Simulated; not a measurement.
**FeI2**

The computed numbers are results of PBE with spin–orbit coupling (two-component spinors) in a plane-wave PAW code at 420 eV, 10×10×6 k-mesh, Gaussian smearing of 0.05 eV; PAW files: the program's generated set soft_2.

```
CELL_PARAMETERS angstrom
4.02321 0.00000 0.00000
-2.01160 3.48420 0.00000
0.00000 0.00000 7.75760
ATOMIC_POSITIONS crystal
Fe 0.00000 0.00000 0.00000
I 0.33333 0.66667 0.20757
I 0.66667 0.33333 0.79243
```

The chain of runs began from a cell as deposited in COD, expanded in volume. Of that entry: the entry's cell lengths or inner coordinates differ somewhat from later room-temperature determinations. The relaxation kept the space group but changed the cell's proportions, one axis by 10 % at equal volume, so the results may not describe the measured structure. The database's entry of this formula in the relaxed cell's space group, P-3m1, has axes of 4.040 × 4.040 × 6.750 Å and 31.80 Å³/atom (1963), the relaxed one 4.023 × 4.023 × 7.758 Å and 36.25.

Starting moments: Fe 4.0 μB on each such atom, all parallel. Spin axis [100] (Cartesian).

The run ends ferromagnetic, with site spin moments Fe 3.22; I 0.13 μB.

The pressure at this geometry is 0.0 GPa.

Question: Which orbitals carry the states at the Fermi level, and how many states are there?

Answer: Within 0.1 eV of it: Fe 3d 92 % (shares among the projected shells). The density of states at the Fermi level is about 4 states/eV per cell, averaged over 0.3 eV.

Density of states (tetrahedra, averaged over 0.5 eV; states/eV per cell of 3 atoms; energy in eV from the Fermi level; projections on Löwdin-orthogonalised atomic orbitals, summed over sites):

```
    E  total  I 5p  Fe 3d  Fe 4s  I 5s
-5.60    0.3   0.2    0.0    0.1   0.0
-5.10    2.1   1.4    0.2    0.4   0.1
-4.60    4.1   3.1    0.6    0.3   0.1
-4.10    4.2   1.9    2.1    0.1   0.0
-3.60    2.5   1.3    1.1    0.0   0.0
-3.10    5.9   2.7    3.1    0.1   0.0
-2.60    5.9   3.6    2.1    0.1   0.0
-2.10    3.4   2.6    0.7    0.0   0.0
-1.60    1.4   1.1    0.2    0.0   0.0
-1.10    2.6   1.9    0.7    0.0   0.0
-0.60    1.7   1.3    0.4    0.0   0.0
-0.10    3.8   0.2    3.4    0.0   0.0
 0.40    2.2   0.1    2.1    0.0   0.0
 0.90    1.5   0.3    1.1    0.0   0.0
 1.40    2.5   0.7    1.8    0.0   0.0
 1.90    0.0   0.0    0.0    0.0   0.0
 2.40    0.2   0.0    0.0    0.1   0.0
 2.90    0.7   0.2    0.0    0.4   0.0
 3.40    1.4   0.3    0.0    0.7   0.0
 3.90    1.3   0.3    0.0    0.6   0.0
 4.40    1.4   0.1    0.0    0.3   0.0
 4.90    2.4   0.1    0.0    0.2   0.0
```

Site moments are of spin, integrated over Gaussian weights of 0.5 Å, which gives about a tenth less on f atoms than spheres do. The structure is built of weakly bound layers, and this functional has no dispersion term, so their spacing and all that hangs on it (volume, the soft elastic constants, low modes, dielectric constants) are poorly given. Compounds of this kind are often insulators, Mott or charge-transfer ones with an open 3d shell, so the metal found may come from the functional, which lacks a U or exact exchange, or from the structure.

Timing: of two timed runs behind this (inputs of 3 atoms), the shorter took 25 s of wall time and the longer 2.5 min, on 4 threads of Intel Xeon Platinum 8488C (Sapphire Rapids). Of these: PBE single point with spin-orbit coupling, 2.5 min. Launch command: `dft run input.yaml --threads 4 --pin off --max-ram 7168MiB --backend cpu --events-out ev --progress --plain --runs-dir out`. The hosts were shared, and the program was a development build.
